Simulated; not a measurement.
A series in volume scale on ZrRu

All results are calculated. Periodic Kohn-Sham DFT of a crystal at fixed atoms, scaled to volume_scale times the given cell; pressure positive in compression, energy less spherical unpolarised free atoms, largest_vzz the field gradient of largest size among the nuclei.

The cell before it is scaled or strained (space group Pm-3m, No. 221):
```
cell vectors (Å)
   3.2500     0.0000     0.0000
   0.0000     3.2500     0.0000
   0.0000     0.0000     3.2500
atoms (fractions of the cell vectors)
Zr  0.50000  0.50000  0.50000
Ru  0.00000  0.00000  0.00000
```

Settings of every row: method frozen-core PAW; functional PBE; relativity scalar; k mesh 13x13x13; filling fermi-dirac; smearing width 0.08 eV; wave cutoff 420 eV; paw set soft_2.

Atom start moment: 0 on all atoms.

```
row  volume scale  V (Å³/atom)  pressure (GPa)
  1          0.95       16.306          14.801
  2         0.975       16.735           8.815
  3             1       17.164           3.542
  4         1.025       17.593               ?
  5          1.05       18.022          -5.185
```

Question: what pressure should row 4 give?

Worked fit of pressure. Take u = (V_r/V)^(2/3) − 1 with V_r = 16.95 Å³ an atom, which is twice the finite (Eulerian) strain; such expansions in the strain, on which the Birch-Murnaghan equation of state is built, carry the rest volume and the bulk modulus. The shown rows have u = 0.02616, 0.00855, -0.00833, -0.04006. Least squares give pressure = 6.0891 + 312.606 × u + 778.59 × u² GPa; a straight line predicts inner rows, each left out in turn, worse (root mean square 0.53 against 0.0076 GPa). The rows lie off it by 0.001, -0.004, 0.003, -0.001. The pressure vanishes at u = -0.0205, or V = 17.49 Å³ an atom, and there the bulk modulus at fixed shape and fractions is B = −V dP/dV = (2/3)(1 + u) dP/du = 183 GPa. The withheld row has u = -0.02452, so the fit gives 6.0891 + 312.606 × (-0.02452) + 778.59 × (-0.02452)² = -1.108 GPa.

The calculation gave -1.101 GPa. The fit lies 0.007 GPa (0.035 % of the column's range) below it; its largest miss of a shown row is 0.004 GPa.

Timing: 5 timed runs behind this (inputs of 2 atoms) took 4.4 to 30 s of wall time each (median 7.7 s), on one thread of Intel Xeon Platinum 8488C (Sapphire Rapids). Launch command: `dft run input.yaml --threads 1 --pin off --max-ram 2048MiB --backend cpu --events-out ev --progress --plain --runs-dir out`. The hosts were shared, and the program was a development build.
